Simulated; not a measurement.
Property card for VSe2

Computed with DFT r2SCAN, scalar-relativistic, plane waves, PAW.

Plane waves to 500 eV, a k mesh through Γ of 12×12×8 on the computed 3-atom cell and Gaussian smearing (0.10 eV); collinear spin from starting moments 1.38 -0.15 -0.15 μB.

The structure is relaxed at this level of theory with its symmetry kept. Whether it is the stable form of this composition wasn't checked.

```
V Se
1.0
     3.42184    0.00000    0.00000
    -1.71092    2.96340    0.00000
     0.00000    0.00000    6.36869
V Se
1 2
Direct
  0.00000 0.00000 0.00000
  0.33333 0.66667 0.24038
  0.66667 0.33333 0.75962
```

- Space group: P-3m1 (No. 164)
- Volume per atom: 21.53 Å³
- Formation energy from the elements' standard states (uncorrected): -0.839 eV/atom
- Generalised Kohn–Sham band gap: none (metal)
- Density of states at the Fermi level: 1.66 states/eV per cell
- Löwdin character within 0.5 eV of the Fermi level: V 3d 72 %, Se 4p 26 %
- Bader charges (e): V (1 in the cell) 1.41, Se (2 in the cell) -0.70
- Total moment: 1.08 μB per cell
- Site moments (μB; atoms counted from 1 over the whole cell): V (atom 1) 1.26, Se (atom 2) -0.14, Se (atom 3) -0.14

The state reached may not be the lowest one. The cell holds one magnetic atom, so it can only be ferromagnetic; an antiferromagnetic order may lie lower. The cell holds layers, and where no dispersion correction was added their binding is poorly described.

Only this magnetic start was tried.

Cost: 1 run of about 4 core-minutes, on Arm Neoverse V1 (shared hosts).